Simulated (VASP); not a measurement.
**Be2B: equation of state with PBE**

The system is Be2B.

```xyz
3
Lattice="0.0000 2.3350 2.3350 2.3350 0.0000 2.3350 2.3350 2.3350 0.0000" Properties=species:S:1:pos:R:3 pbc="T T T"
B     0.0000    0.0000    0.0000
Be    3.5025    3.5025    3.5025
Be    1.1675    1.1675    1.1675
```

```json
{
 "Program": "VASP 6.6.1",
 "Task": "equation of state",
 "Functional": "PBE",
 "Potentials or basis": "VASP PAW PBE potentials, release 64 (B, Be)",
 "Cutoff": "520 eV",
 "k mesh": "10 × 10 × 10",
 "Occupations": "fermi-dirac, width 0.05 eV",
 "Spin": "no spin polarisation",
 "Further INCAR settings": "ALGO = Normal; EDIFF = 1e-07; NBANDS = 10"
}
```

The equilibrium volume is 7.96 Å³/atom (rough: see the caveat) and the bulk modulus is 146 GPa (rough).

Energy against volume, from the lowest point:
```
volume (Å³/atom)  energy (meV/atom)
           7.978               0.00
           8.148               1.95
           8.318               6.86
           8.487              14.48
           8.657              24.56
           8.827              36.88
           8.997              51.24
```

All runs of the series together: 38 s on 1 thread of Intel(R) Xeon(R) 6975P-C (Granite Rapids) (shared host).

Caveat: the minimum lies near or beyond the end of the volumes run.
